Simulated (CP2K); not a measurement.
## GaS: single point with PBE

The system is GaS.

```
CELL_PARAMETERS angstrom
3.72840 0.00000 0.00000
-1.86420 3.10470 0.00000
0.00000 0.00000 15.50000
ATOMIC_POSITIONS crystal
Ga 0.66667 0.33333 0.83000
Ga 0.33333 0.66667 0.33000
Ga 0.66667 0.33333 0.67000
Ga 0.33333 0.66667 0.17000
S 0.66667 0.33333 0.40000
S 0.33333 0.66667 0.90000
S 0.66667 0.33333 0.10000
S 0.33333 0.66667 0.60000
```

The cell isn't the ideal one: strain = 0.04.

```yaml
Program: CP2K 2026.2
Task: single point
Functional: PBE
Potentials_or_basis: POTENTIAL_UZH Ga GTH-PBE-q13, S GTH-PBE-q6; TZVP-MOLOPT-PBE-GTH basis
Density_cutoff: 6123 eV
k_mesh: 7 × 7 × 2
Occupations: fermi-dirac, width 0.05 eV
Spin: no spin polarisation
SCF_solver: diagonalisation with k points
Quickstep_method: GPW
EPS_DEFAULT: 1.0E-10
EPS_SCF: 1.0E-6
MAX_SCF: 100
SCF_GUESS: ATOMIC
k_points_reduced_by_the_point_group: yes
Mesh_centred_on_Gamma: yes
CHOLESKY: OFF
EPS_EIGVAL: 1.0E-7
MIXING_METHOD: BROYDEN_MIXING
MIXING_ALPHA: 0.4
NBUFFER: 8
NGRIDS: 5
Basis_sets: Ga TZVP-MOLOPT-PBE-GTH-q13, S TZVP-MOLOPT-PBE-GTH-q6
Potentials: Ga GTH-PBE-q13 of POTENTIAL_UZH, S GTH-PBE-q6 of POTENTIAL_UZH
ADDED_MOS: "[22]"
REL_CUTOFF_Ry: 60 Ry
MIXING_BETA_1/bohr: 1.5 1/bohr
CUTOFF_of_the_grids: 450 Ry
```

| Quantity | Value |
| --- | --- |
| Pressure | 0.0 GPa |
| Largest force | 0.198 eV/Å |
| Band gap on the k mesh | 1.20 eV, direct |
| Mulliken charges | Ga +0.26; S -0.26 e |

Forces on the atoms (eV/Å):
```
Ga  -0.007  0.141 -0.093
Ga   0.007 -0.141 -0.093
Ga  -0.007  0.141  0.093
Ga   0.007 -0.141  0.093
S    0.001  0.147 -0.132
S   -0.001 -0.147 -0.132
S    0.001  0.147  0.132
S   -0.001 -0.147  0.132
```

Stress tensor (GPa, compression positive):
```
-2.18 -0.06  0.00
-0.06  1.23  0.00
 0.00  0.00  1.02
```

Levels at points of the mesh, in eV from the valence-band top:
```csv
k point,band 35,band 36,band 37,band 38,band 39,band 40,band 41,band 42
"(0.00, 0.00, 0.00)",-1.56,-1.45,-1.42,0.00,1.20,1.94,2.48,2.72
"(0.00, 0.00, 0.50)",-1.49,-1.49,-0.73,-0.73,1.68,1.68,2.58,2.58
```

Run time: 110 s on 1 thread of Arm Neoverse V2, on a shared host, peak memory 0.82 GiB.

Caveat: Mulliken charges move with the basis; an odd mesh through Γ misses points on the zone boundary, where band edges often lie; this functional lacks dispersion, which binds the layers, so the pressure and a relaxed spacing across them are unreliable; the basis of atomic orbitals isn't converged, which shifts pressures, moduli and gaps.
